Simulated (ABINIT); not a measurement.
Crystal: YSb.

```
Sb Y
1.0
     0.00000    3.09500    3.09500
     3.09500    0.00000    3.09500
     3.09500    3.09500    0.00000
Sb Y
1 1
Direct
  0.00000 0.00000 0.00000
  0.50000 0.50000 0.50000
```

```yaml
Program: ABINIT 10.8.3 (patched build)
Task: relaxation of cell and atoms
Functional: PBEsol
Potentials_or_basis: PseudoDojo NC SR PBEsol v0.4.1 standard
Cutoff: 1088 eV
k_mesh: 6 × 6 × 6
Occupations: fermi-dirac, width 0.05 eV
Spin: no spin polarisation
```

At the start: pressure -2.1 GPa; volume 29.65 Å³/atom.

Task: Where does the relaxation end?

Result: Over 4 steps the energy falls by 6.9 meV/atom and the volume is 28.63 Å³/atom (-3.4 %); space group Fm-3m (No. 225, to 0.05 Å).

The path:
| step | energy change (eV) | largest force (eV/Å) | pressure (GPa) | volume (Å³) |
| --- | --- | --- | --- | --- |
| 1 | 0.0000 | 0.0000 | -2.11 | 59.29 |
| 2 | -0.0046 | 0.0000 | -1.74 | 58.91 |
| 3 | -0.0138 | 0.0000 | 0.08 | 57.18 |
| 4 | -0.0138 | 0.0000 | 0.00 | 57.25 |

Final structure:
```cif
data_structure
_symmetry_space_group_name_H-M 'P 1'
_symmetry_Int_Tables_number 1
_cell_length_a 4.3261
_cell_length_b 4.3261
_cell_length_c 4.3261
_cell_angle_alpha 60.000
_cell_angle_beta 60.000
_cell_angle_gamma 60.000
_cell_volume 57.25
loop_
_atom_site_label
_atom_site_type_symbol
_atom_site_fract_x
_atom_site_fract_y
_atom_site_fract_z
_atom_site_occupancy
Sb1 Sb 0.00000 0.00000 0.00000 1
Y1 Y 0.50000 0.50000 0.50000 1
```

Run time: a run of the PBEsol cell relaxation behind this (2 atoms in its input) took 3 min of wall time on one thread of Arm Neoverse V2. Launch command: `abinit run.abi > log 2>&1`. The host was shared, so the time is rough.
